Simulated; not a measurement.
## Vacancy hop by nudged elastic band: YP

The input file (plane waves):

```yaml
crystal:
  lattice:
    - [0.0, 5.699788, 5.699788]
    - [5.699788, 0.0, 5.699788]
    - [5.699788, 5.699788, 0.0]
  atoms:
    - { symbol: "Y", position: [0.24569877, 0.25244515, 0.25516527] }
    - { symbol: P, position: [-0.00172955, 0.00176081, -0.00103312] }
    - { symbol: "Y", position: [0.25292228, 0.25113721, 0.74753074] }
    - { symbol: P, position: [0.00163148, -0.00293689, 0.50374097] }
    - { symbol: "Y", position: [0.25142215, 0.75334335, 0.24407203] }
    - { symbol: P, position: [-0.00070742, 0.49756875, 0.00262114] }
    - { symbol: "Y", position: [0.24738756, 0.75298662, 0.7490712] }
    - { symbol: P, position: [-0.00209558, 0.50172713, 0.50080321] }
    - { symbol: "Y", position: [0.74165735, 0.24973641, 0.25103639] }
    - { symbol: P, position: [0.50407095, 0.00082598, -0.00144019] }
    - { symbol: "Y", position: [0.74587562, 0.25025952, 0.75180944] }
    - { symbol: P, position: [0.49757651, 8.552e-05, 0.50075834] }
    - { symbol: "Y", position: [0.75044332, 0.75041681, 0.25133539] }
    - { symbol: P, position: [0.49640552, 0.50261501, 0.00261404] }
    - { symbol: P, position: [0.50257789, 0.49781822, 0.49899171] }
kpoints:
  mp_grid: { grid: [2, 2, 2] }
magnetization:
  spin_polarized: false
scf:
  occupations: { method: cold, width: 0.15 }
hamiltonian:
  pseudopotentials: { kind: paw }
  xc: pbesol
basis:
  ecutwfc: 420
neb:
  images: 5
  relax_end_points: true
  climbing: true
  f_tol: 0.05
  max_iterations: 40
  order_check: false
  final_atoms:
    - { symbol: "Y", position: [0.24569877, 0.25244515, 0.25516527] }
    - { symbol: P, position: [-0.00172955, 0.00176081, -0.00103312] }
    - { symbol: "Y", position: [0.25292228, 0.25113721, 0.74753074] }
    - { symbol: P, position: [0.00163148, -0.00293689, 0.50374097] }
    - { symbol: "Y", position: [0.25142215, 0.75334335, 0.24407203] }
    - { symbol: P, position: [-0.00070742, 0.49756875, 0.00262114] }
    - { symbol: "Y", position: [0.24738756, 0.75298662, 0.7490712] }
    - { symbol: P, position: [-0.00209558, 0.50172713, 0.50080321] }
    - { symbol: "Y", position: [0.74165735, 0.24973641, 0.25103639] }
    - { symbol: P, position: [0.50407095, 0.00082598, -0.00144019] }
    - { symbol: "Y", position: [0.7524787, -0.24625374, 0.74427754] }
    - { symbol: P, position: [0.49757651, 8.552e-05, 0.50075834] }
    - { symbol: "Y", position: [0.75044332, 0.75041681, 0.25133539] }
    - { symbol: P, position: [0.49640552, 0.50261501, 0.00261404] }
    - { symbol: P, position: [0.50257789, 0.49781822, 0.49899171] }
```

Run with:

```bash
dft run input.yaml --threads 4 --pin off --max-ram 8192MiB --backend cpu --events-out ev --progress --plain --runs-dir out
```

Origin of the cell: a database entry, scaled a little.

The cell is 2×2×2 cells of YP with one Y taken out; atom 11 (Y) hops into the empty site, 4.01 Å away before the end points are relaxed. All atoms were shaken by about 0.02 Å first.

Output (shortened):

```
SCF iter   1: F=—  HF=-32504.737906 eV  Δρ=3.99e-3  dr2=1.28e-1  defer=4
SCF iter   2: F=—  HF=-32504.714350 eV  S|Δr|=    0.00e0  Δρ=1.86e-3  dr2=2.70e-2  defer=1
SCF iter   3: F=—  HF=-32504.708953 eV  S|Δr|=    0.00e0  Δρ=3.14e-4  dr2=3.88e-4  defer=1
SCF iter   4: F=—  HF=-32504.708917 eV  S|Δr|=    0.00e0  Δρ=4.80e-5  dr2=2.44e-5  defer=1
SCF iter   5: F=—  HF=-32504.708803 eV  S|Δr|=    0.00e0  Δρ=1.73e-5  dr2=1.67e-6  defer=1
SCF iter   6: F=—  HF=-32504.708803 eV  S|Δr|=    0.00e0  Δρ=4.04e-6  dr2=1.10e-7  defer=1
SCF iter   7: F=-32504.708803 eV  HF=-32504.708803 eV  S|Δr|=    0.00e0  Δρ=1.14e-6  dr2=1.46e-8
NEB iter   1: max|band force component| = 6.519e0 eV/Å  barrier→ = 7.0996 eV  barrier← = 7.0996 eV  Δτ_max = 0.2000 Å  (60 SCF iters)
NEB iter   2: max|band force component| = 3.095e0 eV/Å  barrier→ = 3.8777 eV  barrier← = 3.8777 eV  Δτ_max = 0.1497 Å  (48 SCF iters)
NEB iter   3: max|band force component| = 1.154e0 eV/Å  barrier→ = 2.9038 eV  barrier← = 2.9038 eV  Δτ_max = 0.1006 Å  (38 SCF iters)
NEB iter   4: max|band force component| = 3.229e-1 eV/Å  barrier→ = 2.6322 eV  barrier← = 2.6322 eV  CI = image 3  Δτ_max = 0.0799 Å  (34 SCF iters)
NEB iter   5: max|band force component| = 1.503e-1 eV/Å  barrier→ = 2.5727 eV  barrier← = 2.5727 eV  CI = image 3  Δτ_max = 0.0208 Å  (31 SCF iters)
NEB iter   6: max|band force component| = 4.058e-2 eV/Å  barrier→ = 2.5693 eV  barrier← = 2.5693 eV  CI = image 3  Δτ_max = 0.0000 Å  (30 SCF iters)
--- NEB band (7 images, 6 band iterations, 241 SCF iterations, 56 more in tests of the images' electronic states and relaxations of end points) ---
  forward barrier  = 2.569309 eV
  backward barrier = 2.569312 eV
  lagrangian_above_aufbau_ev (what the smearing adds, to first order; not taken off the barriers): saddle image -0.024006 eV, end points +0.011067 and +0.011068 eV
  climbing image's point = of an order that was not read
  energies are F+E_penalty+E_count in eV, relative to image 0
  image     s (Å)  Δ vs image 0  max|band force component| (eV/Å)
      0    0.0000      0.000000                                 —
      1    0.7602      0.538021                          1.552e-2
      2    1.5206      2.055555                          4.026e-2
  *   3    2.2812      2.569309                          2.399e-2
      4    3.0417      2.056235                          4.058e-2
      5    3.8022      0.538586                          1.535e-2
      6    4.5624     -0.000003                                 —
```

The converged band:

| image | path over all atoms (Å) | ΔF (eV) | Y x | y | z (Å) |
| --- | --- | --- | --- | --- | --- |
| 0 | 0.00 | 0.000 | 5.71 | 8.55 | 5.70 |
| 1 | 0.76 | 0.538 | 5.29 | 8.54 | 5.29 |
| 2 | 1.52 | 2.056 | 4.81 | 8.54 | 4.80 |
| 3 | 2.28 | 2.569 | 4.28 | 8.53 | 4.27 |
| 4 | 3.04 | 2.056 | 3.75 | 8.54 | 3.75 |
| 5 | 3.80 | 0.539 | 3.27 | 8.54 | 3.26 |
| 6 | 4.56 | 0.000 | 2.86 | 8.55 | 2.85 |

Relaxed start, forces in eV/Å:

```xyz
15
Lattice="0.000 5.700 5.700 5.700 0.000 5.700 5.700 5.700 0.000" Properties=species:S:1:pos:R:3:forces:R:3 pbc="T T T" image=0
Y     2.856    2.846    2.847    0.001    0.000    0.000
P     0.007   -0.003   -0.003   -0.001   -0.001    0.000
Y     5.706    5.696    2.847    0.000    0.001    0.001
P     2.856    2.847    0.075    0.001   -0.001    0.001
Y     5.706    2.846    5.697    0.000    0.002   -0.001
P     2.856    0.074    2.847    0.000    0.001    0.001
Y     8.556    5.695    5.697   -0.001    0.001    0.001
P     5.629    2.847    2.847   -0.002    0.000   -0.001
Y     2.856    5.696    5.697    0.001    0.001    0.000
P     0.084    2.847    2.847    0.001    0.001    0.000
Y     5.706    8.545    5.697    0.000    0.000    0.000
P     2.856    5.618    2.847    0.000   -0.001    0.001
Y     5.706    5.696    8.547    0.001   -0.002   -0.001
P     2.856    2.847    5.620    0.000   -0.001   -0.002
P     5.706    5.697    5.697    0.000   -0.001    0.000
```

Highest image (3), forces in eV/Å:

```xyz
15
Lattice="0.000 5.700 5.700 5.700 0.000 5.700 5.700 5.700 0.000" Properties=species:S:1:pos:R:3:forces:R:3 pbc="T T T" image=3
Y     3.045    2.845    3.039    0.012    0.003    0.012
P    -0.128   -0.143   -0.134   -0.018   -0.007   -0.018
Y     5.816    5.587    2.739   -0.024   -0.010    0.024
P     2.451    2.846    0.404   -0.009   -0.003    0.009
Y     5.516    2.845    5.510   -0.012    0.003   -0.012
P     2.989   -0.143    2.982    0.018   -0.007    0.018
Y     8.450    5.799    5.805    0.016    0.017   -0.016
P     5.767    2.845    2.787    0.002    0.000   -0.002
Y     2.745    5.587    5.809    0.024   -0.010   -0.024
P     0.410    2.846    2.444    0.010   -0.003   -0.009
Y     4.281    8.529    4.274    0.001    0.021    0.000
P     2.992    5.851    2.985    0.012   -0.011    0.012
Y     5.811    5.799    8.443   -0.016    0.017    0.016
P     2.794    2.845    5.761   -0.002    0.000    0.002
P     5.569    5.851    5.563   -0.012   -0.011   -0.012
```

Relaxed end, forces in eV/Å:

```xyz
15
Lattice="0.000 5.700 5.700 5.700 0.000 5.700 5.700 5.700 0.000" Properties=species:S:1:pos:R:3:forces:R:3 pbc="T T T" image=6
Y     2.855    2.846    2.851   -0.001    0.000    0.001
P     0.005    0.074    0.001    0.000    0.000    0.000
Y     5.705    5.696    2.851    0.000    0.000    0.000
P     2.777    2.846    0.001    0.000    0.000    0.000
Y     5.705    2.846    5.701    0.000    0.001    0.000
P     2.854   -0.004    2.851    0.000    0.000    0.000
Y     8.555    5.695    5.701   -0.001    0.001    0.000
P     5.705    2.846    2.929    0.000    0.000    0.000
Y     2.855    5.695    5.701    0.001    0.000    0.000
P     0.005    2.846    2.773    0.000    0.000    0.000
Y     2.855    8.545    2.851    0.000    0.000   -0.001
P     2.854    5.696    2.851    0.001   -0.001    0.000
Y     5.705    5.696    8.551    0.000    0.000    0.000
P     2.932    2.846    5.701    0.000    0.000    0.000
P     5.704    5.618    5.701    0.000    0.000    0.000
```

Barrier of this path: 2.57 eV forwards, 2.57 eV backwards, after 6 band iterations.

Caveats: no moments, though an odd count or open d shells may carry them; the k mesh is coarse if the cell is a metal; a small cell with a neutral vacancy and no spin, whose shape can make like sites unlike; the cell is held at a rescaled volume, and strain moves barriers; the hop was drawn among near neighbours and need not be the easiest path; few images and a loose tolerance, and neither the top nor the ends were tested for their order.

The run took 2.1 min on 4 threads of Intel(R) Xeon(R) 6975P-C (Granite Rapids), with other jobs on the host, peak memory 1.9 GiB, from the program's own first density.
